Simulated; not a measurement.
# MnSe

Method: PBE, scalar-relativistic; collinear spin; PAW, 420 eV, 10×10×5 k-mesh, Gaussian smearing of 0.05 eV. The datasets are the program's generated set soft_2.

```yaml
crystal:
  lattice:
    - [0.00000, 2.70371, 2.70371]
    - [2.70371, 0.00000, 2.70371]
    - [5.38837, 5.38837, 0.01906]
  atoms:
    - { symbol: Mn, position: [0.00000, 0.00000, 0.00000] }
    - { symbol: Se, position: [0.50000, 0.50000, 0.25000] }
    - { symbol: Mn, position: [0.00000, 0.00000, 0.50000] }
    - { symbol: Se, position: [0.50000, 0.50000, 0.75000] }
```

The chain of runs began from a cell as deposited in COD, expanded in volume. Of that entry: the entry's cell lengths or inner coordinates differ somewhat from later room-temperature determinations.

Magnetic state: antiferromagnetic, site spin moments Mn 4.16, -4.16 μB.

The run above is the reference. The same cell was run again with other input settings; several of them aren't fit for production, so the rows show the settings' effect and aren't properties of the material.

```tsv
keys changed	outcome	ΔE (meV/atom)	P (GPa)	gap on the mesh (eV)	cell moment (μB)	largest force component (eV/Å)	SCF iterations	rough core-seconds	new warnings
none (reference)	converged	0.0	0.0	0.68	0.00	0.000	–	–	–
basis.ecutwfc: 420 → "58.8 Ry"; scf.mixing.preconditioner: "kerker"	converged	-2.6	0.0	0.68	0.00	0.000	11	90	anti translation declined
basis.ecutrho_ratio: 4 → 12	converged	0.0	0.0	0.68	0.00	0.000	12	30	anti translation declined
scf.occupations.method: "gaussian" → "methfessel_paxton"; scf.occupations.width: 0.05 → 0.2	converged	0.0	0.0	0.68	0.00	0.000	11	40	anti translation declined
```

ΔE is the energy with the smearing extrapolated to zero. It is left out where the change alters the Hamiltonian or the spin treatment. The varied runs start from atomic densities (corrected by the program's trained start where that serves), with the default search for lower states unless a row changes it, while the reference went on from a saved state, so a magnet may end in another state whatever the setting.

(1) What happens with these changes: scf.lower_state_search: "off"; hamiltonian.xc: "pbe" → "lda"?

(2) What happens with these changes: kpoints.mp_grid.grid: [10, 10, 5] → [8, 8, 4]; accuracy: "medium"?

Answers:

(1) outcome converged, P (GPa) -7.1, gap on the mesh (eV) 0.41, cell moment (μB) 0.00, largest force component (eV/Å) 0.000, SCF iterations 11, rough core-seconds 40, new warnings anti translation declined.

(2) outcome converged, ΔE (meV/atom) 0.4, P (GPa) 0.0, gap on the mesh (eV) 0.60, cell moment (μB) 0.00, largest force component (eV/Å) 0.000, SCF iterations 11, rough core-seconds 19, new warnings anti translation declined.

3 further runs (cut off, refused for memory, with changed atoms or starts, or in doubt) are left out.

For this crystal the k-mesh misses a band edge: under PBE at the relaxed cell a band path gives a gap of 0.60 eV where the mesh alone gives 0.68 eV, so gaps on the mesh are upper bounds.

Of the reference: Semilocal functionals underestimate band gaps, commonly by a third or more. The run wasn't fully tested for a lower electronic state. Site moments are of spin, integrated over atomic spheres.

Hardware for the timed runs behind this: 4 threads of Arm Neoverse V2. The hosts were shared with other jobs. The program was a development build.
